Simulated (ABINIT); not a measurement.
Crystal: BaF2 (Frankdicksonite).

```
Ba F
1.0
     0.00000    3.10005    3.10005
     3.10005    0.00000    3.10005
     3.10005    3.10005    0.00000
Ba F
1 2
Direct
  0.00000 0.00000 0.00000
  0.75000 0.75000 0.75000
  0.25000 0.25000 0.25000
```

Program: ABINIT 10.8.3 (patched build). Alike in all runs: no spin polarisation; cell as given; smearing fermi-dirac 0.05 eV.

Task: Order these runs on this cell by their pressure, lowest first.
A. level r2SCAN; potentials or basis JTH PAW PBE v2.0; k mesh 5 × 5 × 5; cutoff (eV) 762; fine-grid cutoff 1360.57 eV
B. level PBEsol; potentials or basis PseudoDojo NC SR PBEsol v0.4 stringent; k mesh 8 × 8 × 8; cutoff (eV) 1143
C. level PW91; potentials or basis JTH PAW PBE v2.0; k mesh 8 × 8 × 8; cutoff (eV) 626; fine-grid cutoff 1224.51 eV
D. level LDA; potentials or basis JTH PAW LDA v2.0; k mesh 10 × 10 × 10; cutoff (eV) 626; fine-grid cutoff 1224.51 eV
E. level RPBE; potentials or basis JTH PAW PBE v2.0; k mesh 8 × 8 × 8; cutoff (eV) 626; fine-grid cutoff 1224.51 eV

Result: D (-3.7 GPa), B (-1.4 GPa), A (0.2 GPa), C (1.7 GPa), E (4.9 GPa).

Caveats: this set's barium file shifts pressures by 1.5 GPa and gaps by 0.1 eV against other sets (some runs); the PAW data sets were made with another functional, which shifts forces and pressure a little (some runs).

Wall time of the runs with 3 atoms in the input: LDA single point, 50 s; r2SCAN single point, 61 s; PW91 band structure, 1.8 min; RPBE band structure, 2 min; PBEsol band structure, 5 min. They ran on one thread of Arm Neoverse V1. Launch command: `abinit run.abi > log 2>&1`. This isn't a like-for-like benchmark. The hosts were shared with other jobs, which can slow a run.
